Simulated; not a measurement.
A 10-atom cell of SrHfO₃ (I4/mcm) from a materials database at its r2SCAN geometry, run at 4 levels of theory. Spin-unpolarised throughout; all numbers are computed.

The r2SCAN input:
```yaml
crystal:
  lattice:
    - [-2.8712826152, 2.8712826152, 4.1470970527]
    - [2.8712826152, -2.8712826152, 4.1470970527]
    - [2.8712826152, 2.8712826152, -4.1470970527]
  atoms:
    - { symbol: Sr, position: [0.25, 0.75, 0.5] }
    - { symbol: Sr, position: [0.75, 0.25, 0.5] }
    - { symbol: Hf, position: [0.5, 0.5, 0.0] }
    - { symbol: Hf, position: [0.0, 0.0, 0.0] }
    - { symbol: O, position: [0.6958516641, 0.1958516641, 0.8917033282] }
    - { symbol: O, position: [0.1958516641, 0.3041483359, 0.5] }
    - { symbol: O, position: [0.8041483359, 0.6958516641, 0.5] }
    - { symbol: O, position: [0.3041483359, 0.8041483359, 0.1082966718] }
    - { symbol: O, position: [0.75, 0.75, 0.0] }
    - { symbol: O, position: [0.25, 0.25, 0.0] }
kpoints:
  mp_grid: { grid: [6, 6, 6] }
  band_path:
    path:
      - [0.0, 0.0, 0.0]
      - [0.0, 0.0, 0.5]
      - [0.25, 0.25, 0.25]
      - [0.0, 0.5, 0.0]
      - [0.5, 0.5, -0.5]
      - [0.3698404672, 0.6301595328, -0.3698404672]
      - [-0.3698404672, 0.3698404672, 0.3698404672]
      - [-0.2396809343, 0.2396809343, 0.5]
      - [0.5, 0.5, -0.2396809343]
      - [0.0, 0.0, 0.364583]
    npoints: 1
hamiltonian:
  xc: r2scan
scf:
  occupations: { method: fixed }
  n_extra_bands: 6
output:
  forces: true
  stress: true
  eigenvalues: true
  write_density: true
  write_potential: true
  elf: true
  volumetric_format: npy
```

Main results, then, where recorded, the levels near the gap in eV from the Fermi energy (columns number the bands from 0), one row a point of the path (Γ, X, P, N, M, S, S₀, R, G, Γ–X (0.73)):
```
Crystal: 10 atoms, lattice volume = 136.759 Å³
Symmetry: 16 space group operations
Space group: I4/mcm (ITA 140)
```
```
Basis set: ecut = 500 eV, 3503 PW (Γ)
k-points: 30 of 216
SCF converged after 8 iterations
Free energy (F): -42008.715873 eV
Fermi energy:    10.577196 eV
--- Forces (eV/Å), atoms counted from 1 ---
  atom   1  Sr      0.00000      0.00000      0.00000
  atom   2  Sr      0.00000      0.00000      0.00000
  atom   3  Hf      0.00000      0.00000      0.00000
  atom   4  Hf      0.00000      0.00000      0.00000
  atom   5  O       0.00026      0.00026      0.00000
  atom   6  O     -0.00026      0.00026      0.00000
  atom   7  O       0.00026    -0.00026      0.00000
  atom   8  O     -0.00026    -0.00026      0.00000
  atom   9  O       0.00000      0.00000      0.00000
  atom  10  O       0.00000      0.00000      0.00000
--- Stress (GPa, compression-positive) ---
        0.007490       0.000000       0.000000
        0.000000       0.007490       0.000000
        0.000000       0.000000       0.006368
  P = ⅓ Tr σ = 0.0071 GPa (0.071 kbar)
```
```tsv
band_49	band_50	band_51	band_52	band_53	band_54	band_55	band_56
-0.098	-0.062	-0.062	-0.028	-0.028	4.701	4.701	5.064
-0.956	-0.742	-0.332	-0.270	0.000	5.076	6.719	6.773
-1.101	-0.564	-0.564	-0.406	-0.406	6.152	6.152	6.840
-0.726	-0.492	-0.492	-0.258	-0.258	6.406	6.406	6.521
-1.061	-0.856	-0.146	-0.106	-0.106	5.434	6.577	6.577
-0.817	-0.783	-0.697	-0.343	-0.109	5.971	6.407	6.425
-0.817	-0.783	-0.697	-0.343	-0.109	5.971	6.407	6.425
-0.807	-0.633	-0.508	-0.335	-0.325	5.936	6.355	6.587
-0.807	-0.633	-0.508	-0.335	-0.325	5.936	6.355	6.587
-0.887	-0.628	-0.308	-0.270	0.000	5.003	6.406	6.548
```

With r2SCAN the valence top lies at Γ–X (0.73 of the way from Γ) and the conduction bottom at Γ, 4.70 eV higher; the smallest vertical gap, at Γ, is 4.73 eV.

HSE06. Against the first input these blocks differ (the band path and keys that only write files left aside):
```yaml
kpoints:
  mp_grid: { grid: [4, 4, 4] }
hamiltonian:
  xc: hse06
```

```
Basis set: ecut = 420 eV, 2709 PW (Γ)
k-points: 13 of 64
Exchange kernel: α = 0.2500, screened, ω = 0.2079 Å⁻¹, Wigner–Seitz truncation, v(0) = 1046.4292 eV·Å³, q-mesh 4×4×4
hybrid outer 1: dexx = +5.426e-2 eV, tail = 2.14e-3 eV
hybrid outer 2: dexx = +4.738e-6 eV, tail = 3.17e-7 eV, Δε = 9.12e-3 eV, ΔF = 5.08e-4 eV/Å
hybrid outer 3: dexx = +5.358e-9 eV, tail = 3.71e-9 eV, Δε = 1.31e-4 eV, ΔF = 3.11e-5 eV/Å
hybrid SCF converged: 3 outer / 16 inner (+2 warm-up)
Free energy (F): -41959.303510 eV
Fermi energy:    9.872686 eV
--- Forces (eV/Å), atoms counted from 1 ---
  atom   1  Sr      0.00000      0.00000      0.00000
  atom   2  Sr      0.00000      0.00000      0.00000
  atom   3  Hf      0.00000      0.00000      0.00000
  atom   4  Hf      0.00000      0.00000      0.00000
  atom   5  O     -0.00438    -0.00438      0.00000
  atom   6  O       0.00438    -0.00438      0.00000
  atom   7  O     -0.00438      0.00438      0.00000
  atom   8  O       0.00438      0.00438      0.00000
  atom   9  O       0.00000      0.00000      0.00000
  atom  10  O       0.00000      0.00000      0.00000
--- Stress (GPa, compression-positive) ---
        0.180500       0.000000       0.000000
        0.000000       0.180500       0.000000
        0.000000       0.000000      -0.159382
  P = ⅓ Tr σ = 0.0672 GPa (0.672 kbar)
```
```tsv
band_49	band_50	band_51	band_52	band_53	band_54	band_55	band_56
-0.154	-0.076	-0.076	-0.064	-0.064	5.723	5.723	6.118
-1.048	-0.853	-0.405	-0.332	0.000	6.141	7.877	7.922
-1.188	-0.651	-0.651	-0.436	-0.436	7.282	7.282	7.999
-0.783	-0.528	-0.528	-0.298	-0.298	7.509	7.509	7.636
-1.146	-0.980	-0.182	-0.160	-0.160	6.530	7.723	7.723
-0.900	-0.879	-0.751	-0.396	-0.146	7.089	7.525	7.558
-0.900	-0.879	-0.751	-0.396	-0.146	7.089	7.525	7.558
-0.889	-0.728	-0.590	-0.382	-0.348	7.044	7.495	7.718
-0.889	-0.728	-0.590	-0.382	-0.348	7.044	7.495	7.718
-0.951	-0.693	-0.378	-0.332	0.000	6.058	7.537	7.681
```

HSE06 gives an indirect gap of 5.72 eV, from Γ–X (0.73 of the way from Γ) to Γ; the least direct gap is 5.79 eV at Γ. The mean stress, +0.1 GPa, is small, and the program warns that its thresholds are loose for a hybrid's stress.

Task: In the first input these blocks are replaced (the band path and keys that only write files left aside):
```yaml
crystal:
  host: atoms
kpoints:
  mp_grid: { grid: [4, 4, 4] }
hamiltonian:
  xc:
    exchange: pbe
    correlation: pbe
    exx: { coeff: inverse_dielectric }
```
What comes out?

Result:
```
ε∞ on k-mesh 4×4×4 of a primitive cell: xx 4.3601, yy 4.3601, zz 4.4901; 3/Tr ε∞, of that cell with its empty space = 0.22709397181106297
Basis set: ecut = 420 eV, 2709 PW (Γ)
k-points: 13 of 64
hybrid outer 1: dexx = +5.268e-2 eV, tail = 1.59e-3 eV
hybrid outer 2: dexx = +3.807e-6 eV, tail = 2.93e-7 eV, Δε = 1.02e-2 eV, ΔF = 3.83e-4 eV/Å
hybrid outer 3: dexx = +3.816e-9 eV, tail = 4.30e-9 eV, Δε = 1.17e-4 eV, ΔF = 1.10e-5 eV/Å
hybrid SCF converged: 3 outer / 14 inner (+2 warm-up)
Free energy (F): -41954.769512 eV
Fermi energy:    9.611912 eV
--- Forces (eV/Å), atoms counted from 1 ---
  atom   1  Sr      0.00000      0.00000      0.00000
  atom   2  Sr      0.00000      0.00000      0.00000
  atom   3  Hf      0.00000      0.00000      0.00000
  atom   4  Hf      0.00000      0.00000      0.00000
  atom   5  O     -0.01108    -0.01108      0.00000
  atom   6  O       0.01108    -0.01108      0.00000
  atom   7  O     -0.01108      0.01108      0.00000
  atom   8  O       0.01108      0.01108      0.00000
  atom   9  O       0.00000      0.00000      0.00000
  atom  10  O       0.00000      0.00000      0.00000
--- Stress (GPa, compression-positive) ---
        0.498164       0.000000       0.000000
        0.000000       0.498164       0.000000
        0.000000       0.000000       0.203434
  P = ⅓ Tr σ = 0.3999 GPa (3.999 kbar)
```
```tsv
band_49	band_50	band_51	band_52	band_53	band_54	band_55	band_56
-0.135	-0.061	-0.061	-0.057	-0.057	6.267	6.267	6.661
-1.041	-0.834	-0.386	-0.314	0.000	6.685	8.426	8.472
-1.180	-0.634	-0.634	-0.434	-0.434	7.833	7.833	8.551
-0.778	-0.520	-0.520	-0.291	-0.291	8.056	8.056	8.184
-1.139	-0.961	-0.180	-0.142	-0.142	7.072	8.276	8.276
-0.891	-0.864	-0.746	-0.384	-0.141	7.636	8.076	8.108
-0.891	-0.864	-0.746	-0.384	-0.141	7.636	8.076	8.108
-0.881	-0.711	-0.575	-0.377	-0.345	7.594	8.045	8.266
-0.881	-0.711	-0.575	-0.377	-0.345	7.594	8.045	8.266
-0.947	-0.686	-0.360	-0.314	0.001	6.601	8.087	8.232
```
DDH-PBE0 gives an indirect gap of 6.27 eV, from Γ–X (0.73 of the way from Γ) to Γ; the least direct gap is 6.32 eV at Γ. The mean stress, +0.4 GPa, is small, and the program warns that its thresholds are loose for a hybrid's stress.

PBE0. Against the first input these blocks differ (the band path and keys that only write files left aside):
```yaml
kpoints:
  mp_grid: { grid: [4, 4, 4] }
hamiltonian:
  xc: pbe0
```

```
Basis set: ecut = 420 eV, 2709 PW (Γ)
k-points: 13 of 64
hybrid outer 1: dexx = +6.951e-2 eV, tail = 2.31e-3 eV
hybrid outer 2: dexx = +5.567e-6 eV, tail = 5.70e-7 eV, Δε = 1.16e-2 eV, ΔF = 1.07e-3 eV/Å
hybrid outer 3: dexx = +6.381e-9 eV, tail = 4.03e-9 eV, Δε = 1.26e-4 eV, ΔF = 9.25e-6 eV/Å
hybrid SCF converged: 3 outer / 16 inner (+2 warm-up)
Free energy (F): -41954.873880 eV
Fermi energy:    9.474370 eV
--- Forces (eV/Å), atoms counted from 1 ---
  atom   1  Sr      0.00000      0.00000      0.00000
  atom   2  Sr      0.00000      0.00000      0.00000
  atom   3  Hf      0.00000      0.00000      0.00000
  atom   4  Hf      0.00000      0.00000      0.00000
  atom   5  O     -0.00634    -0.00634      0.00000
  atom   6  O       0.00634    -0.00634      0.00000
  atom   7  O     -0.00634      0.00634      0.00000
  atom   8  O       0.00634      0.00634      0.00000
  atom   9  O       0.00000      0.00000      0.00000
  atom  10  O       0.00000      0.00000      0.00000
--- Stress (GPa, compression-positive) ---
        0.164592       0.000000       0.000000
        0.000000       0.164592       0.000000
        0.000000       0.000000      -0.148786
  P = ⅓ Tr σ = 0.0601 GPa (0.601 kbar)
```
```tsv
band_49	band_50	band_51	band_52	band_53	band_54	band_55	band_56
-0.141	-0.062	-0.062	-0.060	-0.060	6.486	6.486	6.883
-1.052	-0.848	-0.395	-0.321	0.000	6.907	8.659	8.705
-1.189	-0.644	-0.644	-0.437	-0.437	8.062	8.062	8.784
-0.784	-0.525	-0.525	-0.295	-0.295	8.284	8.284	8.413
-1.149	-0.976	-0.184	-0.148	-0.148	7.298	8.507	8.507
-0.899	-0.876	-0.752	-0.389	-0.145	7.863	8.305	8.337
-0.899	-0.876	-0.752	-0.389	-0.145	7.863	8.305	8.337
-0.890	-0.722	-0.584	-0.383	-0.348	7.820	8.275	8.495
-0.890	-0.722	-0.584	-0.383	-0.348	7.820	8.275	8.495
-0.954	-0.693	-0.368	-0.321	0.001	6.823	8.317	8.463
```

The PBE0 gap is indirect, 6.48 eV (Γ–X (0.73 of the way from Γ) to Γ), below the direct gap of 6.55 eV at Γ. The mean stress, +0.1 GPa, is small, and the program warns that its thresholds are loose for a hybrid's stress.

The hybrids run on coarser meshes, which limits their stresses and small splittings of levels.

Totals of different functionals can't be compared.

No spin-orbit coupling is included; it can move band edges with weight on the heavy atoms by tenths of an eV.

The meshes of the hybrids are coarse, so their gaps aren't converged to the digits shown.

Timing: 8 timed runs behind this (inputs of 10 atoms) took 11 s to 3.7 min of wall time each (median 1.7 min), on 4 threads of Arm Neoverse V2. For example: PBE band structure, 11 s; r2SCAN single point, 13 s; PBE relaxation, 33 s; r2SCAN relaxation, 49 s; HSE06 single point, 2.6 min; PBE0 single point, 2.6 min. Launch command: `dft run input.yaml --threads 4 --pin off --max-ram 7372MiB --backend cpu --events-out ev --progress --plain --runs-dir out`. This isn't a like-for-like benchmark. The machines were shared with other jobs. The program was a development build.
